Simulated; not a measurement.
Write the native input for the program that does the following.

```yaml
Task: relaxation of cell and atoms
Functional: B3LYP
Potentials_or_basis: built-in PAW
Cutoff: "420 eV (not typed: the program's choice for these potentials)"
k_mesh: 4 × 4 × 4
Occupations: fermi-dirac, width 0.05 eV
Spin: collinear spin, ferromagnetic start
Starting_moments: "[0.0, 4.0] μB"
```

The system is MnAu.

```
CELL_PARAMETERS angstrom
3.20776 0.00000 0.00000
0.00000 3.20776 0.00000
0.00000 0.00000 3.20776
ATOMIC_POSITIONS crystal
Au 0.00000 0.00000 0.00000
Mn 0.50000 0.50000 0.50000
```

The cell comes from a database or a generator and needn't be the stable form of this composition.

One way to write it, as run:

input

```
crystal:
  lattice:
    - [3.20775807, 0.0, 0.0]
    - [0.0, 3.20775807, 0.0]
    - [0.0, 0.0, 3.20775807]
  atoms:
    - { symbol: Au, position: [0.0, 0.0, 0.0] }
    - { symbol: Mn, position: [0.5, 0.5, 0.5], spin: 4.0 }
hamiltonian:
  xc: b3lyp
  pseudopotentials: { kind: paw }
magnetization:
  spin_polarized: true
kpoints:
  mp_grid: { grid: [4, 4, 4] }
scf:
  occupations: { method: fermi_dirac, width: 0.05 }
output:
  forces: true
  stress: true
  eigenvalues: true
  write_density: true
  write_potential: true
  elf: true
  volumetric_format: npy
relax:
  f_tol: 0.01
  max_steps: 40
  cell: { stress_tol: 0.05 }
```

Results of the run:

```yaml
Relaxed_volume: 17.78 Å³/atom
Relaxed_cell: a = 3.289 Å, b = 3.289 Å, c = 3.289 Å, α = 90.00°, β = 90.00°, γ = 90.00°
Space_group_after_relaxing_to_0.05_Å: Pm-3m (No. 221)
Energy_gained_by_relaxing: 35.2 meV/atom
Ionic_steps: 7
Pressure_after_relaxing: 0.0 GPa
Band_gap_on_the_k_mesh: none (metal or under the smearing width)
Net_moment: 4.53 μB per cell
Absolute_moment: 4.74 μB per cell
Site_moments: Au +0.08; Mn +4.40 μB
```

Caveat: the k mesh is coarse (spacing up to 0.49 Å⁻¹), so the values aren't converged, least of all with exact exchange; the magnetic or orbital state may not be the lowest; the plane-wave basis is chosen anew once the cell has moved, so the energies of steps on either side of that aren't comparable; the PAW data sets come from PBE, with cores solved anew for the run's functional, which leaves a small shift of forces and pressure.

Run time: 52 s on 1 × NVIDIA H100 80GB HBM3 with 2 threads of AMD EPYC 7R13 Processor (Zen 3), on a shared host, peak memory 1.6 GiB.
